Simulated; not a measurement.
The system is FePt3 (Isoferroplatinum).

```
Pt Fe
1.0
     3.86400    0.00000    0.00000
     0.00000    3.86400    0.00000
     0.00000    0.00000    3.86400
Pt Fe
3 1
Direct
  0.50000 0.50000 0.00000
  0.50000 0.00000 0.50000
  0.00000 0.50000 0.50000
  0.00000 0.00000 0.00000
```

Base run:

| Item | Value |
| --- | --- |
| Program | unnamed code |
| Functional | r2SCAN |
| Potentials or basis | built-in PAW |
| Cutoff | 500 eV (not typed: the program's choice for these potentials) |
| k mesh | 7 × 7 × 7 |
| Occupations | fermi-dirac, width 0.05 eV |
| Spin | collinear spin, ferromagnetic start |
| Starting moments | [0.0, 0.0, 0.0, 3.0] μB |

Its results: band gap on the k mesh none (metal or under the smearing width); pressure 5.5 GPa; net moment 4.86 μB per cell; site moments Pt +0.48; Fe +3.55 μB.

**Question.** The run is repeated on the same cell with these changes: functional from r2SCAN to revPBE; cutoff from 500 eV (not typed: the program's choice for these potentials) to 420 eV (not typed: the program's choice for these potentials). What comes out?

**Answer.** Band gap on the k mesh none (metal or under the smearing width); pressure 12.8 GPa; net moment 4.36 μB per cell; site moments Pt +0.38; Fe +3.28 μB.

Caveats: spin-orbit coupling is left out, which moves the levels of the heavy elements; the PAW data sets come from PBE, with cores solved anew for the run's functional, which leaves a small shift of forces and pressure; the magnetic or orbital state may not be the lowest (some runs).

Wall-clock times with 4 atoms in the input: revPBE band structure, 12 s on 2 threads of Intel Xeon Platinum 8488C (Sapphire Rapids); r2SCAN band structure, 49 s on one thread of Intel Xeon at 2.3 GHz. Launch command of the longer: `dft run input.yaml --threads 1 --pin off --max-ram 3584MiB --backend cpu --events-out ev --progress --plain --runs-dir out`. The times give a sense of scale, and aren't a controlled comparison. The hosts were shared, so the times are rough. The program was a development build.
